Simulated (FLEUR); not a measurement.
A run of FLEUR MaX-R8.1 (later development tree) is set up as follows.

Contents of inp.xml:

```xml
<?xml version="1.0" encoding="UTF-8" standalone="no"?>
<fleurInput fleurInputVersion="0.39">
   <comment>
      In2Au                                                                                               
   </comment>
   <calculationSetup>
      <cutoffs Kmax="4.0" Gmax="20.0" GmaxXC="20.0" numbands="0"/>
      <scfLoop itmax="60" minDistance="0.00001" maxIterBroyd="15" imix="Anderson" alpha="0.05" precondParam="0.0" spinf="2.0" sdNocoIR="T"/>
      <coreElectrons ctail="T" frcor="F" kcrel="0" coretail_lmax="0"/>
      <xcFunctional name="pbe" relativisticCorrections="F"/>
      <magnetism jspins="1"/>
      <soc l_soc="F" theta="0.0" phi="0.0" spav="F"/>
      <expertModes spex="0" secvar="F"/>
      <geometryOptimization l_f="F" forcealpha="1.0" forcemix="BFGS" epsdisp="0.00001" epsforce="0.00001"/>
      <ldaU l_linMix="F" mixParam="0.05" spinf="1.0"/>
   </calculationSetup>
   <cell>
      <bzIntegration valenceElectrons="61.0" mode="hist" fermiSmearingEnergy="0.00183747">
         <kPointListSelection listName="default-1"/>
         <!-- k-points included here -->
         <xi:include xmlns:xi="http://www.w3.org/2001/XInclude" href="kpts.xml"> </xi:include>
      </bzIntegration>
      <!-- symmetry operations included here -->
      <xi:include xmlns:xi="http://www.w3.org/2001/XInclude" href="sym.xml"> </xi:include>
      <bulkLattice scale="1.0">
         <bravaisMatrix>
            <row-1>    0.0000000000000000     6.1434996310745991     6.1434996310745991</row-1>
            <row-2>    6.1434996310745991     0.0000000000000000     6.1434996310745991</row-2>
            <row-3>    6.1434996310745991     6.1434996310745991     0.0000000000000000</row-3>
         </bravaisMatrix>
      </bulkLattice>
   </cell>
   <atomSpecies>
      <species name="Gold (Au)" element="Au" atomicNumber="79">
         <mtSphere radius="2.37" gridPoints="791" logIncrement="0.017"/>
         <atomicCutoffs lmax="7" lnonsphr="5"/>
         <electronConfig flipSpins="F">
            <coreConfig>(1s1/2) (2s1/2) (2p1/2) (2p3/2) (3s1/2) (3p1/2) (3p3/2) (4s1/2) (3d3/2) (3d5/2) (4p1/2) (4p3/2) (4d3/2) (4d5/2) (4f5/2) (4f7/2)</coreConfig>
            <valenceConfig>(5s1/2) (5p1/2) (5p3/2) (6s1/2) (5d3/2) (5d5/2)</valenceConfig>
            <stateOccupation state="(6s1/2)" spinUp="0.500000" spinDown="0.500000"/>
         </electronConfig>
         <energyParameters s="6" p="6" d="5" f="5"/>
         <lo type="SCLO" l="0" n="5" eDeriv="0"/>
         <lo type="SCLO" l="1" n="5" eDeriv="0"/>
         <lo type="SCLO" l="1" n="5" eDeriv="1"/>
         <lo type="SCLO" l="2" n="5" eDeriv="2"/>
         <lo type="SCLO" l="3" n="5" eDeriv="2"/>
      </species>
      <species name="Indium (In)" element="In" atomicNumber="49">
         <mtSphere radius="2.51" gridPoints="837" logIncrement="0.015"/>
         <atomicCutoffs lmax="7" lnonsphr="5"/>
         <electronConfig flipSpins="F">
            <coreConfig>(1s1/2) (2s1/2) (2p1/2) (2p3/2) (3s1/2) (3p1/2) (3p3/2) (3d3/2) (3d5/2)</coreConfig>
            <valenceConfig>(4s1/2) (4p1/2) (4p3/2) (5s1/2) (4d3/2) (4d5/2) (5p1/2) (5p3/2)</valenceConfig>
            <stateOccupation state="(5p1/2)" spinUp="0.166667" spinDown="0.166667"/>
            <stateOccupation state="(5p3/2)" spinUp="0.333333" spinDown="0.333333"/>
         </electronConfig>
         <energyParameters s="5" p="5" d="4" f="4"/>
         <lo type="SCLO" l="0" n="4" eDeriv="0"/>
         <lo type="SCLO" l="1" n="4" eDeriv="0"/>
         <lo type="SCLO" l="1" n="4" eDeriv="1"/>
         <lo type="SCLO" l="2" n="4" eDeriv="2"/>
         <lo type="SCLO" l="3" n="4" eDeriv="2"/>
      </species>
   </atomSpecies>
   <atomGroups>
      <atomGroup species="Gold (Au)">
         <relPos label="                   1">.0000000000 .0000000000 .0000000000</relPos>
         <force calculate="T" relaxXYZ="TTT"/>
      </atomGroup>
      <atomGroup species="Indium (In)">
         <relPos label="                   2">-1.000/4.000 -1.000/4.000 -1.000/4.000</relPos>
         <relPos label="                   3">1.000/4.000 1.000/4.000 1.000/4.000</relPos>
         <force calculate="T" relaxXYZ="TTT"/>
      </atomGroup>
   </atomGroups>
   <output dos="F" band="F" slice="F">
      <checks vchk="F" cdinf="F"/>
      <bandDOS minEnergy="-.5*Htr" maxEnergy="0.5*Htr" sigma="0.015" storeEVData="T"/>
      <vacuumDOS vacdos="F" integ="F" star="F" nstars="0" locx1="0.0" locy1="0.0" locx2="0.0" locy2="0.0" nstm="0" tworkf="0.0"/>
      <unfoldingBand unfoldBand="F" supercellX="1" supercellY="1" supercellZ="1"/>
      <plotting iplot="0" polar="F">
         <plot TwoD="T" vec1="  1.0  0.0  0.0" vec2="  0.0  1.0  0.0" vec3="  0.0  0.0  1.0" zero="  0.0  0.0  0.0" file="plot"/>
      </plotting>
      <chargeDensitySlicing numkpt="0" minEigenval="0.0" maxEigenval="0.0" nnne="0" pallst="F"/>
      <specialOutput eonly="F"/>
      <moessbauerParams electricFieldGradient="T" isomerShift="T" coreHyperfine="T" valenceHyperfine="T"/>
      <magneticCircularDichroism mcd="F" energyLo="-10.0" energyUp="0.0"/>
   </output>
  <!-- We include the file relax.xml here to enable relaxations (see documentation) -->
  <xi:include xmlns:xi="http://www.w3.org/2001/XInclude" href="relax.xml"> <xi:fallback/> </xi:include>
</fleurInput>
```

crystal.txt

```
In2Au
&input cartesian=F /
0.0000000000  3.2510000000  3.2510000000
3.2510000000  0.0000000000  3.2510000000
3.2510000000  3.2510000000  0.0000000000
1.8897261246
1.0 1.0 1.0

3
79 0.0000000000  0.0000000000  0.0000000000
49 0.7500000000  0.7500000000  0.7500000000
49 0.2500000000  0.2500000000  0.2500000000

&kpt div1=7 div2=7 div3=7 gamma=T /
```

Potentials or basis: all-electron, FLAPW.

Command:

```sh
$ inpgen -f crystal.txt -profile fast
$ # inp.xml edited to the form shown
$ fleur_MPI
```

Q: Predict the band gap on the k mesh.

A: None (metal or under the smearing width).

Core levels (eV from the Fermi level):
```csv
atom,levels
1 Au,"1s1/2 -80655.9, 2s1/2 -14218.2, 2p1/2 -13632.1, 2p3/2 -11796.1, 3s1/2 -3354.5, 3p1/2 -3091.5, 3p3/2 -2686.3, 4s1/2 -727.0, 3d3/2 -2250.7, 3d5/2 -2163.6, 4p1/2 -614.9, 4p3/2 -517.8, 4d3/2 -334.6, 4d5/2 -316.5, 4f5/2 -81.7, 4f7/2 -77.9"
2 In,"1s1/2 -27733.2, 2s1/2 -4148.0, 2p1/2 -3867.8, 2p3/2 -3657.0, 3s1/2 -783.9, 3p1/2 -670.9, 3p3/2 -632.8, 3d3/2 -433.0, 3d5/2 -425.2"
3 In,"1s1/2 -27733.2, 2s1/2 -4148.0, 2p1/2 -3867.8, 2p3/2 -3657.0, 3s1/2 -783.9, 3p1/2 -670.9, 3p3/2 -632.8, 3d3/2 -433.0, 3d5/2 -425.2"
```

The run has no spin-orbit coupling, so splittings on Au are missing.

The PBE single point behind this (3 atoms in its input) took 50 s of wall time on one thread of Arm Neoverse V2. Command: `inpgen -f crystal.txt -profile fast; fleur_MPI`. The host was shared with other jobs.
